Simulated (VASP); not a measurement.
# CdTe in VASP: how settings move the PBE single point, part 1 of 2

Aim: see what changed inputs do to the PBE single point of CdTe in the zincblende structure, under +4.0 % equal strain in all directions.

Program: VASP 6.6.1. PAW datasets, plane waves. Spin-unpolarised throughout; all numbers are computed.

**What is known from experiment.**

**Q: What is the structure, and how large is the cell?**

A: The phase is cubic zinc blende, space group $F\bar{4}3m$, and the compiled cell edge at room temperature is $a = 6.4805 \pm 0.0004$ Å [1]. A static, zero-kelvin cell should be smaller by several thousandths of an ångström, because thermal expansion and zero-point motion both enlarge the measured one; that is well beyond the quoted uncertainty. In a nanocrystalline quantum-dot film on ZMO/CdS, annealed at low temperature, electron microscopy gives a (111) spacing of about $0.369$ nm [13]. This is a little over 1% below the spacing implied by the bulk cell, and is a doubtful guide to the ideal crystal.

**Q: What are the band gap and the nearby optical energies?**

A: The compiled gap is $1.606$ eV at 2 K [3], and the free-exciton binding energy is $10$ meV [6]. An exciton line therefore lies below the gap by that amount. Spin-orbit splitting raises the valence-band top, so a calculation without it should give a gap larger by about $0.3$ eV, other things being equal. Zero-point motion lowers the measured gap further. The $E_1$ transition is put at $3.44$ eV at 77 K and $3.28$ eV at room temperature [5], a fall of $0.16$ eV on warming.

**Q: What are the zone-centre phonons and the dielectric constants?**

A: Compiled room-temperature Raman values are $140$ cm$^{-1}$ for the TO mode and $169$ cm$^{-1}$ for the LO mode [2]. A second compilation has $140$ and $170$ cm$^{-1}$ [5], and infrared reflectivity also gives $140$ cm$^{-1}$ for TO [10]. The static relative permittivity is $10.2$ [4] and the high-frequency constant $7.2$ [7], both at room temperature. With the TO and LO frequencies above, they satisfy the Lyddane–Sachs–Teller relation to within a few per cent. Like the other figures from reference works, these suit a general comparison better than a fine test.

**Q: How stiff is the crystal, and how do its bands respond to shear?**

A: The compiled elastic constants are $C_{11} = 53.3$, $C_{12} = 36.5$ and $C_{44} = 20.4$ GPa [9]. The first two imply a bulk modulus of about $42$ GPa, as also tabulated [8]. For the valence-band shear deformation potential $b$, one paper quotes two earlier experimental results, $-1.05 \pm 0.01$ eV and $1.24$ eV, the second printed without a minus sign [12]. Their magnitudes differ by roughly $0.2$ eV. The same paper describes its own result as close to the first [12].

**Q: What happens under pressure?**

A: In a Bridgman-grown n-type single crystal compressed at room temperature, resistivity, carrier density and mobility change abruptly at about $4$ GPa [11]. The authors assign this to the transition to the rock-salt phase and find it in agreement with X-ray diffraction [11]. An onset seen on compression can lie above the equilibrium pressure that calculated enthalpies give.

Sources

[1] a printed reference work, on crystal structures and unit cells of minerals
[2] a printed reference work, on zone-centre phonons in semiconductors and insulators
[3] a printed reference work, on properties of compound semiconductors and elemental semiconductors
[4] a printed reference work, on semiconductor lattice properties for microwave transistors
[5] a printed reference work, on Raman scattering in narrow gap semiconductors
[6] a printed reference work, on luminescence-related properties of II-VI compound semiconductors
[7] a printed reference work, on mercury cadmium telluride alloy properties for infrared detectors
[8] a printed reference work, on semiconductor families for infrared photodetectors
[9] a printed reference work, on elastic constants of cubic semiconductor crystals
[10] a printed reference work, on infrared lattice optical properties of polar semiconductors
[11] "Hall-effect and resistivity measurements in CdTe and ZnTe at high pressure: Electronic structure of impurities in the zincblende phase and the semi-metallic or metallic character of the high-pressure phases" (2010, arXiv:1009.4304)
[12] "Angle-resolved optically detected magnetic resonance as a tool for strain determination in nanostructures" (2021, arXiv:2106.06451)
[13] "Study on the Aqueous CdTe Quantum Dots Solar Device Deposited by Blade Coating on Magnesium Zinc Oxide Window Layer" (2022, doi:10.3390/nano12091523)

The runs below aren't set against these values.

## Step 1: The system as given

The cell comes from an earlier relaxation with r2SCAN in another program.

The symmetry is F-43m (No. 216, cubic); conventional cell a = 6.822 Å, 39.69 Å³ an atom. Around Cd lie 4 Te at 2.95 Å; around Te lie 4 Cd at 2.95 Å.

Structure file:

```
CELL_PARAMETERS angstrom
0.00000 3.41115 3.41115
3.41115 0.00000 3.41115
3.41115 3.41115 0.00000
ATOMIC_POSITIONS crystal
Cd 0.00000 0.00000 0.00000
Te 0.25000 0.25000 0.25000
```

## Step 2: The reference run

Contents of INCAR:

```
ENCUT = 520.000000
SIGMA = 0.020000
EDIFF = 1.00e-07
GGA = PE
PREC = Accurate
IBRION = -1
ISIF = 2
ISMEAR = -1
NBANDS = 16
NELM = 120
NSW = 0
LASPH = .TRUE.
LCHARG = .TRUE.
LELF = .TRUE.
LWAVE = .FALSE.
LREAL = .FALSE.
```

Contents of KPOINTS:

```
KPOINTS created by Atomic Simulation Environment
0
Gamma
6 6 6
0 0 0
```

Contents of POSCAR:

```
Cd Te
 1.0000000000000000
     0.0000000000000000    3.4111533208000000    3.4111533208000000
     3.4111533208000000    0.0000000000000000    3.4111533208000000
     3.4111533208000000    3.4111533208000000    0.0000000000000000
 Cd  Te
   1   1
Cartesian
  0.0000000000000000  0.0000000000000000  0.0000000000000000
  1.7055766604000004  1.7055766604000004  1.7055766604000004
```

A file KPOINTS_OPT adds named points for the levels; it doesn't enter the self-consistent loop.

Potentials: the recommended PBE PAW datasets, 18 valence electrons.

Launch:

```bash
mpirun -np 1 vasp_std
```

The closing lines of the self-consistent loop in OSZICAR:

```text
DAV:  13    -0.475064979819E+01   -0.25512E-06   -0.84980E-07   608   0.442E-03    0.783E-03
DAV:  14    -0.475065001307E+01   -0.21487E-06   -0.40141E-07   664   0.313E-03    0.453E-03
DAV:  15    -0.475065007045E+01   -0.57385E-07   -0.21672E-08   464   0.998E-04
   1 F= -.47506501E+01 E0= -.47506491E+01  d E =-.189504E-05
```

Run time: 27 s. Hardware: 1 MPI rank of Intel Xeon Platinum 8488C, shared host; peak memory 0.22 GiB.

It gives: energy (σ→0) -4.7506 eV, pressure -2.50 GPa, gap on the mesh 0.32 eV.

## Step 3: Altered input 1

Contents of INCAR:

```
SIGMA = 0.020000
EDIFF = 1.00e-07
GGA = PE
IBRION = -1
ISIF = 2
ISMEAR = -1
NBANDS = 16
NSW = 0
LASPH = .TRUE.
LCHARG = .FALSE.
LWAVE = .FALSE.
LREAL = .FALSE.
PREC = High
NELMIN = 4
ENCUT = 600
NELM = 83
```

KPOINTS is that of step 2.

POSCAR is that of step 2.

Launch:

```bash
mpirun -np 1 vasp_std
```

Standard output, without the iteration lines:

```text
POSCAR found type information on POSCAR CdTe
 POSCAR found :  2 types and       2 ions
 LDA part: xc-table for (Slater+PW92), standard interpolation
 POSCAR, INCAR and KPOINTS ok, starting setup
 FFT: planning ... GRIDC
 FFT: planning ... GRID_SOFT
 FFT: planning ... GRID
 WAVECAR not read
 entering main loop
```

OSZICAR:

```text
N       E                     dE             d eps       ncg     rms          rms(c)
DAV:   1     0.102815611162E+03    0.10282E+03   -0.85316E+03   512   0.106E+03
DAV:   2    -0.104993788520E+01   -0.10387E+03   -0.97993E+02   592   0.240E+02
DAV:   3    -0.496279418151E+01   -0.39129E+01   -0.39065E+01   632   0.480E+01
DAV:   4    -0.500187106185E+01   -0.39077E-01   -0.39075E-01   768   0.408E+00
DAV:   5    -0.500198540912E+01   -0.11435E-03   -0.11435E-03   648   0.209E-01    0.412E+00
DAV:   6    -0.476366712159E+01    0.23832E+00   -0.39697E-01   568   0.659E+00    0.358E+00
DAV:   7    -0.474890800733E+01    0.14759E-01   -0.94248E-02   608   0.191E+00    0.147E+00
DAV:   8    -0.474993653299E+01   -0.10285E-02   -0.87484E-03   608   0.101E+00    0.390E-01
DAV:   9    -0.475034023069E+01   -0.40370E-03   -0.10636E-03   632   0.294E-01    0.778E-02
DAV:  10    -0.475039401712E+01   -0.53786E-04   -0.10028E-04   632   0.981E-02    0.521E-02
DAV:  11    -0.475044159415E+01   -0.47577E-04   -0.72169E-05   608   0.462E-02    0.273E-02
DAV:  12    -0.475044134894E+01    0.24521E-06   -0.28421E-06   688   0.123E-02    0.154E-02
DAV:  13    -0.475044159626E+01   -0.24732E-06   -0.89937E-07   616   0.450E-03    0.779E-03
DAV:  14    -0.475044179948E+01   -0.20322E-06   -0.38474E-07   656   0.308E-03    0.464E-03
DAV:  15    -0.475044186269E+01   -0.63206E-07   -0.22291E-08   472   0.102E-03
   1 F= -.47504419E+01 E0= -.47504409E+01  d E =-.189437E-05
```

OUTCAR, selected sections:

```text
k-points           NKPTS =     16   k-points in BZ     NKDIM =     16   number of bands    NBANDS=     16

   NELECT =      18.0000    total number of electrons

   dimension x,y,z NGX =    40 NGY =   40 NGZ =   40
   dimension x,y,z NGXF=    48 NGYF=   48 NGZF=   48

  energy-cutoff  :      600.00
  volume of cell :       79.38
      direct lattice vectors                 reciprocal lattice vectors
     0.000000000  3.411153321  3.411153321    -0.146577991  0.146577991  0.146577991
     3.411153321  0.000000000  3.411153321     0.146577991 -0.146577991  0.146577991
     3.411153321  3.411153321  0.000000000     0.146577991  0.146577991 -0.146577991

 k-points in reciprocal lattice and weights: KPOINTS created by Atomic Simulation Env
   0.00000000  0.00000000  0.00000000       0.005
   0.16666667  0.00000000  0.00000000       0.037
   0.33333333  0.00000000  0.00000000       0.037
   0.50000000  0.00000000  0.00000000       0.019
   0.16666667  0.16666667  0.00000000       0.028
   0.33333333  0.16666667  0.00000000       0.111
   0.50000000  0.16666667  0.00000000       0.111
  -0.33333333  0.16666667  0.00000000       0.111
[... 8 more k-points ...]

 E-fermi :   1.2532

 k-point     1 :       0.0000    0.0000    0.0000
  band No.  band energies     occupation
      1      -9.3304      2.00000
      2      -6.7983      2.00000
      3      -6.7983      2.00000
      4      -6.7983      2.00000
      5      -6.6353      2.00000
      6      -6.6353      2.00000
      7       1.0817      1.99962
      8       1.0817      1.99962
      9       1.0817      1.99962
     10       1.4027      0.00113
     11       5.7464      0.00000
     12       5.7464      0.00000
     13       5.7465      0.00000
     14       8.3104      0.00000
     15      10.1600      0.00000
     16      10.1600      0.00000

 k-point     2 :       0.1667    0.0000    0.0000
  band No.  band energies     occupation
      1      -9.2626      2.00000
      2      -6.7868      2.00000
      3      -6.7868      2.00000
      4      -6.7314      2.00000
      5      -6.6357      2.00000
      6      -6.6357      2.00000
      7      -0.4812      2.00000
      8       0.9170      2.00000
      9       0.9170      2.00000
     10       2.5586      0.00000
     11       5.7286      0.00000
     12       6.0212      0.00000
     13       6.0212      0.00000
     14       9.2855      0.00000
     15       9.4485      0.00000
     16       9.4485      0.00000

 k-point     3 :       0.3333    0.0000    0.0000
  band No.  band energies     occupation
      1      -9.1283      2.00000
      2      -6.7667      2.00000
      3      -6.7667      2.00000
      4      -6.6331      2.00000
      5      -6.6331      2.00000
      6      -6.5370      2.00000
      7      -1.9387      2.00000
      8       0.6327      2.00000
      9       0.6327      2.00000
     10       2.7951      0.00000
     11       6.2933      0.00000
     12       6.2933      0.00000
     13       6.9033      0.00000
     14       9.1178      0.00000
     15       9.7623      0.00000
     16       9.7623      0.00000

[... the tables of k-points 4 to 16 left out ...]

  Total       -1.2564787     -1.2564787     -1.2564787      0.0000000      0.0000000      0.0000000
  in kB      -25.3589917    -25.3589917    -25.3589917      0.0000000      0.0000000      0.0000000
  external PRESSURE =     -25.3589917 kB  Pullay stress =       0.0000000 kB

 POSITION                                       TOTAL-FORCE (eV/Angst)
 -----------------------------------------------------------------------------------
      0.00000      0.00000      0.00000        -0.000000     -0.000000     -0.000000
      1.70558      1.70558      1.70558         0.000000      0.000000      0.000000
 -----------------------------------------------------------------------------------
    total drift:                               -0.000007     -0.000007     -0.000007

  FREE ENERGIE OF THE ION-ELECTRON SYSTEM (eV)
  ---------------------------------------------------
  free  energy   TOTEN  =        -4.7504418627 eV

  energy  without entropy=       -4.7504399683  energy(sigma->0) =       -4.75044092
```

It took 29 s on 1 MPI rank of Intel Xeon Platinum 8488C, shared host; peak memory 0.17 GiB.

Changed: PREC = High, NELMIN = 4, ENCUT = 600, NELM = 83. The run ends normally. Against the reference the energy moves by +0.1 meV/atom.

## Step 4: Altered input 2

Contents of INCAR:

```
ENCUT = 520.000000
SIGMA = 0.020000
EDIFF = 1.00e-07
PREC = Accurate
IBRION = -1
ISIF = 2
ISMEAR = -1
NBANDS = 16
NELM = 120
NSW = 0
LASPH = .TRUE.
LCHARG = .FALSE.
LWAVE = .FALSE.
LREAL = .FALSE.
METAGGA = RTPSS
ALGO = Fast
```

KPOINTS is that of step 2.

POSCAR is that of step 2.

Launch:

```bash
mpirun -np 1 vasp_std
```

Printed to the terminal (iteration lines stand in OSZICAR):

```text
POSCAR found type information on POSCAR CdTe
 POSCAR found :  2 types and       2 ions
 -----------------------------------------------------------------------------
|                                                                             |
|                                                                             |
|     You enforced a specific xc type in the INCAR file but a different       |
|     I HOPE YOU KNOW WHAT YOU ARE DOING!                                     |
|                                                                             |
 -----------------------------------------------------------------------------

 LDA part: xc-table for (None), standard interpolation
 POSCAR, INCAR and KPOINTS ok, starting setup
 FFT: planning ... GRIDC
 FFT: planning ... GRID_SOFT
 FFT: planning ... GRID
 WAVECAR not read
 entering main loop
```

OSZICAR:

```text
N       E                     dE             d eps       ncg     rms          rms(c)
DAV:   1     0.182241266284E+03    0.18224E+03   -0.12708E+04   600   0.224E+04
DAV:   2     0.385597849315E+02   -0.14368E+03   -0.12824E+03   616   0.263E+02
DAV:   3     0.270235650790E+02   -0.11536E+02   -0.11328E+02   696   0.787E+01
DAV:   4     0.266547581398E+02   -0.36881E+00   -0.36845E+00   696   0.132E+01
DAV:   5     0.281405609168E+01   -0.23841E+02   -0.20903E+02   696   0.208E+00    0.142E+01
RMM:   6     0.312858551094E+02    0.28472E+02   -0.45719E+00   516   0.258E+01    0.523E+00
RMM:   7     0.313560040076E+02    0.70149E-01   -0.23754E-01   550   0.600E+00    0.286E+00
RMM:   8     0.313722835652E+02    0.16280E-01   -0.86183E-02   549   0.222E+00    0.111E+00
RMM:   9     0.313699539356E+02   -0.23296E-02   -0.91261E-03   586   0.963E-01    0.396E-01
RMM:  10     0.313688223005E+02   -0.11316E-02   -0.36000E-03   562   0.632E-01    0.122E-01
RMM:  11     0.313686520051E+02   -0.17030E-03   -0.39186E-04   584   0.178E-01    0.767E-02
RMM:  12     0.313685646725E+02   -0.87333E-04   -0.23516E-04   598   0.130E-01    0.420E-02
RMM:  13     0.313685515845E+02   -0.13088E-04   -0.59598E-05   588   0.713E-02    0.107E-02
RMM:  14     0.313685456535E+02   -0.59310E-05   -0.15258E-05   605   0.322E-02    0.691E-03
RMM:  15     0.313685444190E+02   -0.12346E-05   -0.50212E-06   588   0.165E-02    0.444E-03
RMM:  16     0.313685444853E+02    0.66320E-07   -0.10980E-06   521   0.778E-03    0.197E-03
RMM:  17     0.313685444814E+02   -0.38531E-08   -0.23013E-07   483   0.282E-03
   1 F= 0.31368544E+02 E0= 0.31368544E+02  d E =-.725002E-08
```

Parts of OUTCAR:

```text
k-points           NKPTS =     16   k-points in BZ     NKDIM =     16   number of bands    NBANDS=     16

   NELECT =      18.0000    total number of electrons

   dimension x,y,z NGX =    36 NGY =   36 NGZ =   36
   dimension x,y,z NGXF=    72 NGYF=   72 NGZF=   72

  energy-cutoff  :      520.00
  volume of cell :       79.38
      direct lattice vectors                 reciprocal lattice vectors
     0.000000000  3.411153321  3.411153321    -0.146577991  0.146577991  0.146577991
     3.411153321  0.000000000  3.411153321     0.146577991 -0.146577991  0.146577991
     3.411153321  3.411153321  0.000000000     0.146577991  0.146577991 -0.146577991

 k-points in reciprocal lattice and weights: KPOINTS created by Atomic Simulation Env
   0.00000000  0.00000000  0.00000000       0.005
   0.16666667  0.00000000  0.00000000       0.037
   0.33333333  0.00000000  0.00000000       0.037
   0.50000000  0.00000000  0.00000000       0.019
   0.16666667  0.16666667  0.00000000       0.028
   0.33333333  0.16666667  0.00000000       0.111
   0.50000000  0.16666667  0.00000000       0.111
  -0.33333333  0.16666667  0.00000000       0.111
[... 8 more k-points ...]

 E-fermi :   1.2898

 k-point     1 :       0.0000    0.0000    0.0000
  band No.  band energies     occupation
      1      -9.4893      2.00000
      2      -6.8693      2.00000
      3      -6.8693      2.00000
      4      -6.8693      2.00000
      5      -6.7061      2.00000
      6      -6.7061      2.00000
      7       0.9967      2.00000
      8       0.9967      2.00000
      9       0.9967      2.00000
     10       1.5609      0.00000
     11       5.8230      0.00000
     12       5.8230      0.00000
     13       5.8230      0.00000
     14       8.4153      0.00000
     15      10.2370      0.00000
     16      10.2370      0.00000

 k-point     2 :       0.1667    0.0000    0.0000
  band No.  band energies     occupation
      1      -9.4173      2.00000
      2      -6.8572      2.00000
      3      -6.8572      2.00000
      4      -6.8023      2.00000
      5      -6.7065      2.00000
      6      -6.7065      2.00000
      7      -0.5141      2.00000
      8       0.8305      2.00000
      9       0.8305      2.00000
     10       2.6545      0.00000
     11       5.8068      0.00000
     12       6.1009      0.00000
     13       6.1009      0.00000
     14       9.3973      0.00000
     15       9.5166      0.00000
     16       9.5166      0.00000

 k-point     3 :       0.3333    0.0000    0.0000
  band No.  band energies     occupation
      1      -9.2740      2.00000
      2      -6.8365      2.00000
      3      -6.8364      2.00000
      4      -6.7033      2.00000
      5      -6.7033      2.00000
      6      -6.6053      2.00000
      7      -2.0091      2.00000
      8       0.5428      2.00000
      9       0.5428      2.00000
     10       2.8891      0.00000
     11       6.3644      0.00000
     12       6.3644      0.00000
     13       7.0054      0.00000
     14       9.1914      0.00000
     15       9.8507      0.00000
     16       9.8507      0.00000

[... the tables of k-points 4 to 16 left out ...]

  Total       -1.6520182     -1.6520182     -1.6520182     -0.0000000      0.0000000     -0.0000000
  in kB      -33.3420041    -33.3420041    -33.3420041     -0.0000000      0.0000000     -0.0000000
  external PRESSURE =     -33.3420041 kB  Pullay stress =       0.0000000 kB

 POSITION                                       TOTAL-FORCE (eV/Angst)
 -----------------------------------------------------------------------------------
      0.00000      0.00000      0.00000        -0.000000      0.000000     -0.000000
      1.70558      1.70558      1.70558         0.000000     -0.000000      0.000000
 -----------------------------------------------------------------------------------
    total drift:                               -0.000002     -0.000002     -0.000002

  FREE ENERGIE OF THE ION-ELECTRON SYSTEM (eV)
  ---------------------------------------------------
  free  energy   TOTEN  =        31.3685444814 eV

  energy  without entropy=       31.3685444887  energy(sigma->0) =       31.36854449
```

Wall time 1.8 min (1 MPI rank of Intel Xeon Platinum 8488C, shared host); peak memory 0.21 GiB.

Changed: METAGGA = RTPSS, ALGO = Fast. VASP runs to the end. Its total energy is on another scale than the reference's; the pressure goes from -2.5 to -3.3 GPa, the gap on the mesh goes from 0.32 to 0.56 eV. The functional is now revTPSS, on datasets made with PBE.

(Continued in part 2 of 2.)
